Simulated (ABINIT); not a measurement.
# Gd2O3 (P-3m1) in ABINIT: single point with PBE

Aim: the single point of Gd2O3 with PBE.

Program: ABINIT 10.8.3 (patched build). These are calculated values, not measurements. Logs are shortened: lines on timing, memory, paths and dates and some standing lists are left out, and cuts for length are marked. The log counts tension as positive stress, the text compression.

## 1. Starting point

It takes space group P-3m1 (No. 164, trigonal). The conventional cell has a = 3.729 Å, b = 3.729 Å, c = 5.894 Å, α = 90.00°, β = 90.00°, γ = 120.00°. Around Gd (site symmetry 3m) lie 4 O at 2.24 to 2.34 Å. O (site symmetry 3m) has 4 Gd at 2.24 to 2.34 Å as nearest neighbours. Around O (site symmetry -3m) lie 6 Gd at 2.60 Å.

The cell comes from a database or a generator and needn't be the stable form of this composition.

## 2. Single point, PBE, collinear spin, ferromagnetic start

Contents of run.abi:

```
# Pseudopotentials
pp_dirpath "./"
pseudos "Gd.GGA_PBE-JTH.xml, O.GGA_PBE-JTH.xml"

# Structure
acell 3*1.0
rprim
     7.0458928325     0.0000000000     0.0000000000
    -3.5229464162     6.1019221854     0.0000000000
     0.0000000000     0.0000000000    11.1382890997
ntypat 2
znucl 64 8
natom 5
typat 1 1 2 2 2
xred
     0.3333333333     0.6666666667     0.2478767500
     0.6666666667     0.3333333333     0.7521232500
     0.3333333333     0.6666666667     0.6456891300
     0.6666666667     0.3333333333     0.3543108700
     0.0000000000     0.0000000000     0.0000000000

# Plane-wave basis
ecut 23.0
pawecutdg 45.0
pawxcdev 0

# k points
kptopt 1
ngkpt 8 8 5
nshiftk 1
shiftk 0.0 0.0 0.0

# Exchange and correlation
ixc 11

# Bands and occupations
nband 39
occopt 3
tsmear 0.00183747

# Spin
nsppol 2
spinat
     0.0000000000     0.0000000000     7.0000000000
     0.0000000000     0.0000000000     7.0000000000
     0.0000000000     0.0000000000     0.0000000000
     0.0000000000     0.0000000000     0.0000000000
     0.0000000000     0.0000000000     0.0000000000

# SCF cycle
nstep 100
tolvrs 1.0e-9

# Output
iomode 3
prtwf 0
prtden 0
prteig 0
prtebands 0
enunit 2
```

Potentials or basis: JTH PAW PBE v2.0.

The run is started by

```sh
$ abinit run.abi > log 2>&1
```

run.abo:

```text
.Version 10.8.3 of ABINIT
 Symmetries : space group P-3 m 1 (#164); Bravais hP (primitive hexag.)
================================================================================
 Values of the parameters that define the memory need of the present run
     intxc =       0    ionmov =       0      iscf =      17    lmnmax =      32
     lnmax =       8     mgfft =      50  mpssoang =       4    mqgrid =    3364
     natom =       5  nloc_mem =       2    nspden =       2   nspinor =       1
    nsppol =       2      nsym =      12    n1xccc =       1    ntypat =       2
    occopt =       3   xclevel =       2
       mpw =        2550          nfft =       51200          nkpt =          40
 PAW method is used; the additional fine FFT grid is defined by:
   mgfftf=        72    nfftf =    145800
================================================================================
================================================================================

--------------------------------------------------------------------------------
------------- Echo of variables that govern the present computation ------------
--------------------------------------------------------------------------------
 -outvars: echo values of preprocessed input variables --------
            acell      1.0000000000E+00  1.0000000000E+00  1.0000000000E+00 Bohr
              amu      1.57250000E+02  1.59994000E+01
             ecut      2.30000000E+01 Hartree
           enunit           2
              ixc          11
         kptrlatt        8    0    0      0    8    0      0    0    5
          kptrlen      5.56914455E+01
            natom           5
            nband          39
            ngfft          32      32      50
          ngfftdg          45      45      72
             nkpt          40
           nspden           2
           nsppol           2
            nstep         100
             nsym          12
           ntypat           2
           occopt           3
        pawecutdg      4.50000000E+01 Hartree
         pawxcdev           0
           prtden           0
        prtebands           0
           prteig           0
            prtwf           0
            rprim      7.0458928325E+00  0.0000000000E+00  0.0000000000E+00
                      -3.5229464162E+00  6.1019221854E+00  0.0000000000E+00
                       0.0000000000E+00  0.0000000000E+00  1.1138289100E+01
          spgroup         164
           spinat      0.0000000000E+00  0.0000000000E+00  7.0000000000E+00
                       0.0000000000E+00  0.0000000000E+00  7.0000000000E+00
                       0.0000000000E+00  0.0000000000E+00  0.0000000000E+00
                       0.0000000000E+00  0.0000000000E+00  0.0000000000E+00
                       0.0000000000E+00  0.0000000000E+00  0.0000000000E+00
           tolvrs      1.00000000E-09
           tsmear      1.83747000E-03 Hartree
            typat      1  1  2  2  2
           useylm           1
           xangst      1.7638937817E-11  2.1526654407E+00  1.4610174801E+00
                       1.8642629575E+00  1.0763327203E+00  4.4331112759E+00
                       1.7638937817E-11  2.1526654407E+00  3.8057748686E+00
                       1.8642629575E+00  1.0763327203E+00  2.0883538874E+00
                      -1.7247897161E-16 -5.9748468414E-17 -3.2718987275E-16
            xcart      3.3332761627E-11  4.0679481236E+00  2.7609229026E+00
                       3.5229464163E+00  2.0339740618E+00  8.3773661971E+00
                       3.3332761627E-11  4.0679481236E+00  7.1918721985E+00
                       3.5229464163E+00  2.0339740618E+00  3.9464169012E+00
                      -3.2593801882E-16 -1.1290824175E-16 -6.1829925067E-16
             xred      3.3333333333E-01  6.6666666667E-01  2.4787675000E-01
                       6.6666666667E-01  3.3333333333E-01  7.5212325000E-01
                       3.3333333333E-01  6.6666666667E-01  6.4568913000E-01
                       6.6666666667E-01  3.3333333333E-01  3.5431087000E-01
                      -5.5511151231E-17 -1.8503717077E-17 -5.5511151231E-17
            znucl       64.00000    8.00000

================================================================================
[... 207 lines left out ...]
    1     -0.00000000000000     0.00000000000000    -0.20115338600083
    2      0.00000000000000    -0.00000000000000     0.20115338600083
    3     -0.00000000000000    -0.00000000000000    -0.03305444339043
    4      0.00000000000000     0.00000000000000     0.03305444339043
    5      0.00000000000000    -0.00000000000000    -0.00000000000000
 frms,max,avg= 7.4435906E-02 2.0115339E-01   0.000E+00  0.000E+00  0.000E+00 e/A
 length scales=  1.000000000000  1.000000000000  1.000000000000 bohr
              =  0.529177210544  0.529177210544  0.529177210544 angstroms
 Fermi (or HOMO) energy (hartree) =   0.15122   Average Vxc (hartree)=  -0.40144
 Magnetization (Bohr magneton)=  1.40000000E+01
 Total spin up =  3.40000000E+01   Total spin down =  2.00000000E+01
 Eigenvalues (hartree) for nkpt=  40  k points, SPIN UP:
 kpt#   1, nband= 39, wtk=  0.00313, kpt=  0.0000  0.0000  0.0000 (reduced coord)
  -1.47767   -1.47520   -0.68341   -0.64282   -0.64282   -0.63871   -0.63871   -0.63848
  -0.52053   -0.50910   -0.45964   -0.02742   -0.02742   -0.02742   -0.02532   -0.02532
  -0.01838    0.00768    0.00768    0.01156    0.02043    0.02043    0.02059    0.02447
   0.02466    0.02722    0.02722    0.02942    0.02942    0.03048    0.04361    0.08069
   0.08069    0.09146    0.23851    0.25831    0.25831    0.27823    0.33887
      occupation numbers for kpt#   1
   1.00000    1.00000    1.00000    1.00000    1.00000    1.00000    1.00000    1.00000
   1.00000    1.00000    1.00000    1.00000    1.00000    1.00000    1.00000    1.00000
   1.00000    1.00000    1.00000    1.00000    1.00000    1.00000    1.00000    1.00000
   1.00000    1.00000    1.00000    1.00000    1.00000    1.00000    1.00000    1.00000
   1.00000    1.00000    0.00000    0.00000    0.00000    0.00000    0.00000
 prteigrs : prtvol=0 or 1, do not print more k-points.

 Eigenvalues (hartree) for nkpt=  40  k points, SPIN DOWN:
 kpt#   1, nband= 39, wtk=  0.00313, kpt=  0.0000  0.0000  0.0000 (reduced coord)
  -1.36547   -1.36210   -0.62522   -0.56145   -0.56145   -0.55614   -0.55614   -0.55597
  -0.51347   -0.50695   -0.44103   -0.01604   -0.01604   -0.01492   -0.01420   -0.01420
   0.00050    0.05869    0.05869    0.07378    0.20184    0.20928    0.20928    0.21495
   0.21495    0.21590    0.21744    0.21769    0.21769    0.21831    0.21870    0.22402
   0.22402    0.22559    0.25859    0.29064    0.29064    0.31166    0.36824
      occupation numbers for kpt#   1
   1.00000    1.00000    1.00000    1.00000    1.00000    1.00000    1.00000    1.00000
   1.00000    1.00000    1.00000    1.00000    1.00000    1.00000    1.00000    1.00000
   1.00000    1.00000    1.00000    1.00000    0.00000    0.00000    0.00000    0.00000
   0.00000    0.00000    0.00000    0.00000    0.00000    0.00000    0.00000    0.00000
   0.00000    0.00000    0.00000    0.00000    0.00000    0.00000    0.00000
 prteigrs : prtvol=0 or 1, do not print more k-points.

 Fermi (or HOMO) energy (eV) =   4.11487   Average Vxc (eV)= -10.92361
 Eigenvalues (   eV  ) for nkpt=  40  k points, SPIN UP:
 kpt#   1, nband= 39, wtk=  0.00313, kpt=  0.0000  0.0000  0.0000 (reduced coord)
 -40.20953  -40.14235  -18.59654  -17.49209  -17.49209  -17.38009  -17.38009  -17.37387
 -14.16431  -13.85325  -12.50741   -0.74602   -0.74602   -0.74602   -0.68911   -0.68911
  -0.50020    0.20900    0.20900    0.31456    0.55595    0.55595    0.56041    0.66579
   0.67100    0.74062    0.74062    0.80058    0.80058    0.82950    1.18665    2.19571
   2.19571    2.48887    6.49031    7.02910    7.02910    7.57092    9.22114
 prteigrs : prtvol=0 or 1, do not print more k-points.

 Eigenvalues (   eV  ) for nkpt=  40  k points, SPIN DOWN:
 kpt#   1, nband= 39, wtk=  0.00313, kpt=  0.0000  0.0000  0.0000 (reduced coord)
 -37.15622  -37.06468  -17.01302  -15.27792  -15.27792  -15.13345  -15.13345  -15.12869
 -13.97213  -13.79490  -12.00097   -0.43655   -0.43655   -0.40608   -0.38647   -0.38647
   0.01348    1.59692    1.59692    2.00777    5.49224    5.69468    5.69468    5.84901
   5.84901    5.87486    5.91685    5.92372    5.92372    5.94046    5.95108    6.09582
   6.09582    6.13870    7.03648    7.90880    7.90880    8.48083   10.02029
 prteigrs : prtvol=0 or 1, do not print more k-points.

--- !EnergyTerms
iteration_state     : {dtset: 1, }
comment             : Components of total free energy in Hartree
kinetic             :  4.62017567723428E+01
hartree             :  5.86898603412541E+01
xc                  : -2.06353284425442E+01
Ewald energy        : -2.08465814019131E+02
psp_core            :  2.02958927453424E+01
local_psp           : -1.44993216170402E+02
PAW spherical_terms : -2.49720273555711E+01
internal            : -2.73878876128710E+02
'-kT*entropy'       : -3.00521055032719E-15
total_energy        : -2.73878876128710E+02
total_energy_eV     : -7.45262388295350E+03
...

--- !EnergyTermsDC
iteration_state     : {dtset: 1, }
comment             : '"Double-counting" decomposition of free energy'
band_energy         : -1.53378899292070E+01
Ewald energy        : -2.08465814019131E+02
psp_core            :  2.02958927453424E+01
xc_dc               : -5.24729644484274E+01
PAW spherical_terms : -1.78980997349152E+01
internal            : -2.73878875386339E+02
'-kT*entropy'       : -3.00521055032719E-15
total_energy_dc     : -2.73878875386339E+02
total_energy_dc_eV  : -7.45262386275256E+03
...

--- !EnergyTermsWithPAWCore
iteration_state     : {dtset: 1, }
comment             : 'Components of total free energy, including PAW core contributions'
Total energy        : -2.27694399736995E+04
Total energy DC     : -2.27694399729571E+04
Total energy (eV)   : -6.19588025729016E+05
Total energy DC (eV): -6.19588025708815E+05
...

 Cartesian components of stress tensor (hartree/bohr^3)
  sigma(1 1)= -1.74524117E-04  sigma(3 2)=  0.00000000E+00
  sigma(2 2)= -1.74524119E-04  sigma(3 1)=  0.00000000E+00
  sigma(3 3)= -1.54014634E-04  sigma(2 1)= -3.45860276E-13

-Cartesian components of stress tensor (GPa)         [Pressure=  4.9335E+00 GPa]
- sigma(1 1)= -5.13467681E+00  sigma(3 2)=  0.00000000E+00
- sigma(2 2)= -5.13467685E+00  sigma(3 1)=  0.00000000E+00
- sigma(3 3)= -4.53126697E+00  sigma(2 1)= -1.01755606E-08

== END DATASET(S) ==============================================================
================================================================================

 -outvars: echo values of variables after computation  --------
            acell      1.0000000000E+00  1.0000000000E+00  1.0000000000E+00 Bohr
           etotal     -2.7387887539E+02
            fcart     -1.5897778173E-27  1.3026901003E-38 -3.9118105463E-03
                       2.4458120266E-28 -3.5302255799E-28  3.9118105463E-03
                      -9.7832481066E-28 -1.4120902319E-27 -6.4280658072E-04
                       2.0789402226E-27  1.7651127899E-27  6.4280658072E-04
                       2.4458120266E-28 -2.0041662107E-39 -2.1684043450E-20
            rprim      7.0458928325E+00  0.0000000000E+00  0.0000000000E+00
                      -3.5229464162E+00  6.1019221854E+00  0.0000000000E+00
                       0.0000000000E+00  0.0000000000E+00  1.1138289100E+01
           strten     -1.7452411732E-04 -1.7452411887E-04 -1.5401463398E-04
                       0.0000000000E+00  0.0000000000E+00 -3.4586027586E-13
           xangst      1.7638937817E-11  2.1526654407E+00  1.4610174801E+00
                       1.8642629575E+00  1.0763327203E+00  4.4331112759E+00
                       1.7638937817E-11  2.1526654407E+00  3.8057748686E+00
                       1.8642629575E+00  1.0763327203E+00  2.0883538874E+00
                      -1.7247897161E-16 -5.9748468414E-17 -3.2718987275E-16
             xred      3.3333333333E-01  6.6666666667E-01  2.4787675000E-01
                       6.6666666667E-01  3.3333333333E-01  7.5212325000E-01
                       3.3333333333E-01  6.6666666667E-01  6.4568913000E-01
                       6.6666666667E-01  3.3333333333E-01  3.5431087000E-01
                      -5.5511151231E-17 -1.8503717077E-17 -5.5511151231E-17
 Calculation completed.
```

Run time: 20 min. Hardware: 1 thread of Arm Neoverse V2, shared host; peak memory 0.38 GiB.

Results:

```
Free energy                                           : -7452.6239 eV
Pressure                                              : 4.9 GPa
Largest force                                         : 0.201 eV/Å
Band gap on the k mesh                                : 3.00 eV, direct
Net moment                                            : 14.00 μB per cell
Site moments                                          : Gd +6.92; O +0.00 μB
Valence electrons inside the program's atomic spheres : Gd 15.53; O 4.60, 4.49
```

Forces on the atoms (eV/Å):
```
Gd   0.000  0.000 -0.201
Gd   0.000  0.000  0.201
O    0.000  0.000 -0.033
O    0.000  0.000  0.033
O    0.000  0.000  0.000
```

Caveat: spin-orbit coupling is left out, which moves the levels of the heavy elements; an odd mesh through Γ misses points on the zone boundary, where band edges often lie; without U or exact exchange the f levels are misplaced, which can shift volumes.

## 3. The reference run

An earlier run on the cell as given: functional PBE; potentials or basis JTH PAW PBE v2.0; cutoff 626 eV; k mesh 8 × 8 × 5; occupations fermi-dirac, width 0.05 eV; collinear spin, ferromagnetic start; starting moments [7.0, 7.0, 0.0, 0.0, 0.0] μB.

- Pressure: 4.9 GPa
- Largest force: 0.201 eV/Å
- Band gap on the k mesh: 3.00 eV, direct
- Net moment: 14.00 μB per cell
- Site moments: Gd +6.92; O +0.00 μB
- Valence electrons inside the program's atomic spheres: Gd 15.53; O 4.60, 4.49
